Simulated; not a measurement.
The system is CaCl2.

```
Ca Cl
1.0
     6.40524    0.00000    0.00000
     0.00000    6.40524    0.00000
     0.00000    0.00000    4.18433
Ca Cl
2 4
Direct
  0.00000 0.00000 0.00000
  0.50000 0.50000 0.50000
  0.19680 0.80320 0.50000
  0.30320 0.30320 0.00000
  0.80320 0.19680 0.50000
  0.69680 0.69680 0.00000
```

The cell comes from a database or a generator and needn't be the stable form of this composition.

* Program: an electronic-structure code
* Task: relaxation of cell and atoms
* Functional: BLYP
* Potentials or basis: built-in PAW
* Cutoff: 420 eV (not typed: the program's choice for these potentials)
* k mesh: 3 × 3 × 5
* Occupations: fermi-dirac, width 0.05 eV
* Spin: no spin polarisation

At the start: volume 28.61 Å³/atom.

**Question.** Where does the relaxation end?

**Answer.** It ends after 5 steps and the volume is 30.24 Å³/atom (+5.7 %); space group P4_2/mnm (No. 136, to 0.05 Å).

Step by step:
```tsv
step	energy change (eV)	largest force (eV/Å)	volume (Å³)
1	0.0000	0.0293	171.67
2	-0.0532	0.0438	181.94
3	-0.0542	0.0058	181.48
4	-0.0543	0.0013	181.41
5	-0.0546	0.0014	181.41
```

Final structure:
```yaml
crystal:
  lattice:
    - [6.54161, 0.00000, 0.00000]
    - [0.00000, 6.54161, 0.00000]
    - [0.00000, 0.00000, 4.23938]
  atoms:
    - { symbol: Ca, position: [0.00000, 0.00000, 0.00000] }
    - { symbol: Ca, position: [0.50000, 0.50000, 0.50000] }
    - { symbol: Cl, position: [0.19632, 0.80368, 0.50000] }
    - { symbol: Cl, position: [0.30368, 0.30368, 0.00000] }
    - { symbol: Cl, position: [0.80368, 0.19632, 0.50000] }
    - { symbol: Cl, position: [0.69632, 0.69632, 0.00000] }
```

Caveat: the plane-wave basis is chosen anew once the cell has moved, so the energies of steps on either side of that aren't comparable; the PAW data sets come from PBE, with cores solved anew for the run's functional, which leaves a small shift of forces and pressure.

Timing: the BLYP cell relaxation behind this (6 atoms in its input) took 9.4 s on 2 threads of Arm Neoverse V2, with a peak memory of 0.41 GiB. The command was `dft run input.yaml --threads 2 --pin off --max-ram 5632MiB --backend cpu --events-out ev --progress --plain --runs-dir out`. The host was shared with other jobs. The program was a development build.
